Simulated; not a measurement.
All numbers below come from DFT r2SCAN, scalar-relativistic, plane waves, PAW. All cells share a 500 eV cutoff and Γ-centred k meshes spaced at most 0.3 Å⁻¹ (0.19 for metals, 2π included).

Temperature and zero-point effects are left out. Only the structures computed here compete, so a lower one can exist. For metals, differences of a few meV/atom aren't resolved. Spin–orbit coupling is left out. No run is spin-polarised.

15 distinct structures were compared, and only named types are asked about.

Problem. Which is lower for Pt, the beta-tin or the hcp structure, and by how much?

Solution. The hcp structure, by 208 meV/atom. It takes 15.4 Å³/atom against 16.8.

Problem. Which is lower for Pt, the fcc or the beta-tin structure, and by how much?

Solution. The fcc structure, by 269 meV/atom. It takes 15.3 Å³/atom against 16.8.

Problem. Which is lower for Pt, the bcc or the beta-tungsten (A15) structure, and by how much?

Solution. The bcc structure, by 179 meV/atom. It takes 15.5 Å³/atom against 15.9.

Timing: 27 of the runs behind this (r2SCAN cell relaxation) needed 1.9 s to 6.7 min of wall time each (median 62 s), on 1 to 8 threads of various Arm Neoverse and Intel Xeon processors (where recorded). Some hosts were shared, so the times are rough. The program was a development build.
